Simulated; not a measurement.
Input for the program (plane-wave DFT, PAW):

```yaml
crystal:
  lattice:
    - [4.65585708, 0.0, 0.0]
    - [0.0, 2.799192, 0.0]
    - [0.0, 0.0, 4.89456707]
  atoms:
    - { symbol: Ir, position: [0.25, 0.4971352834, 0.6551237729] }
    - { symbol: Ir, position: [0.75, 0.4971352834, 0.3448762271] }
    - { symbol: W, position: [0.25, 0.0028647166, 0.1541693329] }
    - { symbol: W, position: [0.75, 0.0028647166, 0.8458306671] }
basis:
  ecutwfc: 420
kpoints:
  mp_grid: { grid: [10, 16, 10] }
hamiltonian:
  xc: pbe
scf:
  occupations: { method: gaussian, width: 0.1 }
output:
  forces: true
  stress: true
  eigenvalues: true
  populations: true
```

Run as
```bash
dft run input.yaml --threads 1 --pin off --max-ram 1331MiB --backend cpu --events-out ev --progress --plain --runs-dir out
```

All numbers below come from an electronic-structure code, DFT PBE, scalar-relativistic, plane waves, PAW.

Part of what the program printed, abridged (iterations and final results):

```
SCF iter   1: F=—  HF=-44641.011790 eV  |F-HF|=—  |Δ(HF+E_count)|=         —  Δρ=7.88e-3  dr2=2.89e-2  ethr=1.77e-3  ⟨swp⟩=5.2  Hψ=40857  notcnv=0  defer=3
SCF iter   2: F=—  HF=-44641.015454 eV  |F-HF|=—  |Δ(HF+E_count)|=   3.66e-3  Δρ=4.60e-3  dr2=9.77e-3  ethr=4.65e-5  ⟨swp⟩=1.8  Hψ=16564  notcnv=0  defer=4
SCF iter   3: F=—  HF=-44641.016652 eV  |F-HF|=—  |Δ(HF+E_count)|=   1.20e-3  Δρ=4.00e-4  dr2=7.56e-5  ethr=1.58e-5  ⟨swp⟩=2.4  Hψ=15702  notcnv=0  defer=4
SCF iter   4: F=—  HF=-44641.016596 eV  |F-HF|=—  |Δ(HF+E_count)|=   5.62e-5  Δρ=7.31e-5  dr2=5.20e-6  ethr=1.22e-7  ⟨swp⟩=2.0  Hψ=16570  notcnv=0  defer=4
SCF iter   5: F=—  HF=-44641.016596 eV  |F-HF|=—  |Δ(HF+E_count)|=   3.72e-7  Δρ=2.26e-5  dr2=2.74e-7  ethr=8.39e-9  ⟨swp⟩=2.2  Hψ=15322  notcnv=0  defer=4
SCF iter   6: F=-44641.016596 eV  HF=-44641.016596 eV  |F-HF|=4.27e-9  |Δ(HF+E_count)|=   9.17e-9  Δρ=3.99e-6  dr2=1.21e-8  ethr=1.61e-10  ⟨swp⟩=7.7  Hψ=44344  notcnv=0
SCF 1 converged in 6 iterations: F = -44641.016596 eV  dr2 = 1.21e-8
SCF converged after 6 iterations
Free energy (F): -44641.016596 eV
Harris-Foulkes:  -44641.016596 eV  (|F-HF|=4.27e-9)
Internal energy: -44641.003002 eV  (E = F + TS)
E sigma→0 (E₀):  -44641.009799 eV
Entropy (-TS):   -0.013593 eV (-3.398 meV/atom)
Fermi energy:    21.985895 eV
--- Per-component energies (eV) ---
  E_band       = -439.674375
  E_kinetic    = 2134.915865
  E_local      = -3687.024699  (includes V_loc(G=0)·N_el)
  E_nonlocal   = 144.834216
  E_hartree    = 1376.692915
  E_xc         = -1066.644560
  E_vxc        = -1073.585103  (∫ρ·V_xc dr)
  E_paw        = -35570.489389  (= ΣΔE_a)
  E_vpaw       = -712.200325  (= ΣTr[D̂ρ^β])
  E_aug_tail   = 0.000012  (compensation charges beyond the density's cutoff)
  E_ewald      = -7973.287362
  E_smearing   = -0.013593  (= −TS)
--- Forces (eV/Å), atoms counted from 1 ---
  atom   1  Ir     0.00000000     0.07674836     1.30727508
  atom   2  Ir     0.00000000     0.07674836    -1.30727508
  atom   3  W      0.00000000    -0.07674772     1.14022394
  atom   4  W      0.00000000    -0.07674772    -1.14022394
--- Stress (GPa, compression-positive) ---
      -21.330557       0.000000       0.000000
        0.000000     -11.364860       0.000000
        0.000000       0.000000     -11.422483
  P = ⅓ Tr σ = -14.7060 GPa (-147.060 kbar)
--- Band table (eV; the first three rows and the last of 324) ---
  k-point 0: bands = ["-70.1177", "-70.1019", "-51.9044", "-51.8539", "-27.0744", "-27.0351", "-26.9599", "-26.8528", "-26.8148", "-26.7863", "-16.3503", "-16.2072", "-16.0299", "-15.8251", "-15.7632", "-15.6947", "12.5441", "15.6129", "16.2852", "16.5126", "17.1502", "19.2030", "19.4715", "19.8106", "19.8627", "19.9913", "20.3967", "20.4428", "20.8686", "20.9968", "21.5122", "21.7134", "22.0918", "24.5179", "24.9179", "25.3858", "25.9094", "26.0011"]
  k-point 1: bands = ["-70.1177", "-70.1019", "-51.9044", "-51.8539", "-27.0743", "-27.0345", "-26.9595", "-26.8530", "-26.8147", "-26.7864", "-16.3503", "-16.2083", "-16.0325", "-15.8251", "-15.7634", "-15.6947", "12.6389", "15.7007", "16.2837", "16.5074", "17.2092", "19.0645", "19.4861", "19.8529", "19.8876", "20.0536", "20.3547", "20.4549", "20.7637", "21.0139", "21.4696", "21.6495", "21.8276", "24.5235", "25.2505", "25.2703", "25.8129", "25.9225"]
  k-point 2: bands = ["-70.1177", "-70.1019", "-51.9044", "-51.8540", "-27.0738", "-27.0329", "-26.9584", "-26.8534", "-26.8146", "-26.7865", "-16.3505", "-16.2112", "-16.0390", "-15.8251", "-15.7640", "-15.6948", "12.9173", "15.9348", "16.1909", "16.5606", "17.3832", "18.7594", "19.5076", "19.8953", "19.9590", "20.1693", "20.2405", "20.5420", "20.6172", "20.9551", "21.2600", "21.3545", "21.5127", "24.5375", "24.8881", "24.9452", "25.3411", "25.9501"]
  k-point 323: bands = ["-70.0956", "-70.0956", "-51.8346", "-51.8346", "-27.1024", "-27.1024", "-27.0329", "-27.0329", "-26.8651", "-26.8651", "-16.4322", "-16.4322", "-16.2210", "-16.2210", "-15.8393", "-15.8393", "16.0666", "16.0666", "16.0854", "16.0854", "17.7591", "17.7591", "17.8288", "17.8288", "21.2451", "21.2451", "21.9270", "21.9270", "22.3339", "22.3339", "22.9469", "22.9469", "24.0600", "24.0600", "25.7628", "25.7628", "25.8911", "25.8911"]
--- Löwdin populations: 4 sites ---
  site symbol q [e]
     0     Ir     16.7611
     1     Ir     16.7611
     2      W     13.9004
     3      W     13.9004
  spilling = 0.010922 (of n_electrons = 62.000000)
```

The run converged.

Spin–orbit coupling is left out, which can shift energies with elements as heavy as these.

Cost: the PBE single point behind this (4 atoms in its input) took 2.1 min on one thread (processor not recorded). The program was a development build.
